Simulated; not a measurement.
Turning moments in AlFe₃ (Fm-3m)

The geometry is a structure from the Materials Project, held fixed and not relaxed.

Functional, mesh and filling: PBE, 9×9×9 k mesh, Fermi–Dirac smearing of 0.05 eV. PAW means the program on its default frozen-core files. Site moments are integrated in spheres about the atoms.

The first input and its command:

```yaml
crystal:
  lattice:
    - [0.0, 2.8871421494, 2.8871421494]
    - [2.8871421494, 0.0, 2.8871421494]
    - [2.8871421494, 2.8871421494, 0.0]
  atoms:
    - { symbol: Al, position: [0.0, 0.0, 0.0] }
    - { symbol: Fe, position: [0.5, 0.5, 0.5], spin: 2.4, spin_axis: [0.0, 0.0, 1.0] }
    - { symbol: Fe, position: [0.25, 0.25, 0.25], spin: 2.0, spin_axis: [0.0, 0.0, 1.0] }
    - { symbol: Fe, position: [0.75, 0.75, 0.75], spin: 2.0, spin_axis: [0.0, 0.0, 1.0] }
magnetization:
  noncollinear: true
kpoints:
  mp_grid: { grid: [9, 9, 9] }
scf:
  occupations: { method: fermi_dirac, width: 0.05 }
  lower_state_search: "off"
hamiltonian:
  xc: pbe
  pseudopotentials: { kind: paw }
output:
  eigenvalues: false
```

Command: `dft run input.yaml --threads 2 --pin off --max-ram 6144MiB --backend cpu --events-out ev --progress --plain --runs-dir out`

The input for «Fe4 tilted by 90° from z and held» by PAW differs from it in these lines, output keys apart:

```diff
-    - { symbol: Fe, position: [0.75, 0.75, 0.75], spin: 2.0, spin_axis: [0.0, 0.0, 1.0] }
+    - { symbol: Fe, position: [0.75, 0.75, 0.75], spin: 2.0, spin_axis: [1.0, 0.0, 0.0] }
+  spin_locking: { lock_directions: true }
+  max_iter: 150
```

The runs use spinors without spin–orbit coupling, and in-plane angles count from x. In the held states a penalty keeps the direction of every atom that starts with a moment, the untilted ones along z, with sizes free, and the energy is taken at the target. Energies count from the run that starts parallel.

```tsv
state	ΔF PAW (meV/atom)	largest moment, PAW (μB)	size of M, PAW (μB/cell)	directions kept
parallel moments on spinors	0.0	2.42	6.07	yes
in-plane start at Fe2 0°, Fe3 120°, Fe4 240°	0.0	2.42	6.07	no
Fe4 tilted by 45° from z and held	+20.6	2.40	5.64	yes
Fe4 tilted by 90° from z and held	+67.2	2.36	4.27	yes
start Fe2↑ Fe3↑ Fe4↓ on spinors	0.0	2.42	6.07	no
```

For the state «Fe4 tilted by 90° from z and held», by PAW: Site moments (μB): Al1 (-0.03, 0.00, -0.04); Fe2 (0.00, 0.00, 2.36); Fe3 (0.00, 0.00, 1.76); Fe4 (1.69, 0.00, 0.00). Cell moment 4.27 μB.

The runs typed with the search for lower states off end where their start leads. None of this fixes the real material's magnetic order: only patterns that fit the cell were computed, at zero temperature, with a functional that can overstate moments. Left out because it lost a held moment or its direction: PAW, Fe4 tilted by 135° from z and held.

Timing: 5 timed runs behind this (inputs of 4 atoms) took 22 s to 2.6 min of wall time each (median 53 s), on 2 threads of Arm Neoverse V1. The hosts were shared, and the program was a development build.
